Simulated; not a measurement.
Crystal: CrWN2.

```xyz
4
Lattice="1.4285 0.8247 5.3295 -1.4285 0.8247 5.3295 0.0000 -1.6494 5.3295" Properties=species:S:1:pos:R:3 pbc="T T T"
W     0.0000    0.0000    0.0258
Cr    0.0000    0.0000    2.6846
N     0.0000    0.0000   12.0336
N     0.0000    0.0000    9.3222
```

The cell comes from a database or a generator and needn't be the stable form of this composition.

Program: an electronic-structure code. Alike in all runs: task single point; level PBE; potentials or basis built-in PAW; cell as given; k mesh 9 × 9 × 9; cutoff (eV) 420; smearing fermi-dirac 0.05 eV.

Question: Order these runs on this cell by their pressure, lowest first.
A. spin collinear, ferromagnetic start; fixed moment (μB) 3.8
B. spin collinear, ferromagnetic start; fixed moment (μB) 1.5
C. spin collinear, program default start; fixed moment (μB) 0.0
D. spin collinear, ferromagnetic start; fixed moment (μB) 4.5
E. spin collinear, ferromagnetic start; fixed moment (μB) 3.0

Answer: C (-2.6 GPa), B (1.5 GPa), E (10.8 GPa), A (17.7 GPa), D (25.2 GPa).

Caveats: the total moment is fixed, so each spin has its own Fermi level; the thresholds are loose for stress; a cell with one magnetic atom can't hold antiferromagnetic order, which such compounds often take (some runs).

Time and hardware: 5 timed runs behind this (PBE single point; inputs of 4 atoms) took 6.3 to 21 s of wall time each (median 15 s), on 2 threads of Arm Neoverse V2. Launch command: `dft run input.yaml --threads 2 --pin off --max-ram 5632MiB --backend cpu --events-out ev --progress --plain --runs-dir out`. The hosts were shared, so the times are rough. The program was a development build.
